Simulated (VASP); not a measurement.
TaRu:

```
Ta Ru
1.0
     3.18700    0.00000    0.00000
     0.00000    3.18700    0.00000
     0.00000    0.00000    3.18700
Ta Ru
1 1
Direct
  0.50000 0.50000 0.50000
  0.00000 0.00000 0.00000
```

| Item | Value |
| --- | --- |
| Program | VASP 6.6.1 |
| Task | single point |
| Functional | PBEsol |
| Potentials or basis | VASP PAW PBE potentials, release 64 (Ta_pv, Ru_pv) |
| Cutoff | 520 eV |
| k mesh | 8 × 8 × 8 |
| Occupations | fermi-dirac, width 0.05 eV |
| Spin | no spin polarisation |

On this cell: pressure -10.6 GPa; largest force zero by symmetry; band gap on the k mesh none (metal or under the smearing width).

The same run follows on a disturbed copy (atoms moved at random, drawn with an rms of 0.05 Å):

```
CELL_PARAMETERS angstrom
3.18700 0.00000 0.00000
0.00000 3.18700 0.00000
0.00000 0.00000 3.18700
ATOMIC_POSITIONS crystal
Ta 0.48425 0.49952 0.50697
Ru 0.99765 0.98340 0.00617
```

**Question.** What does the disturbed cell give?

**Answer.** The energy (extrapolated to zero smearing) moves by +3.8 meV/atom; pressure -10.3 GPa; largest force 0.232 eV/Å; band gap on the k mesh none (metal or under the smearing width).

Forces on the atoms (eV/Å):
```
Ta   0.150 -0.177 -0.009
Ru  -0.150  0.177  0.009
```

Stress tensor (GPa, compression positive):
```
-10.37  -0.12   0.00
 -0.12 -10.49   0.01
  0.00   0.01 -10.11
```

Caveats: the PAW data sets were made with another functional, which shifts forces and pressure a little.

Time and hardware: of two timed runs behind this (PBEsol single point; inputs of 2 atoms), the shorter needed 10 s of wall time and the longer 59 s, on one MPI rank of Intel Xeon Platinum 8488C (Sapphire Rapids). Launch command: `mpirun -np 1 vasp_std > vasp.out`. The hosts were shared with other jobs, which can slow a run.
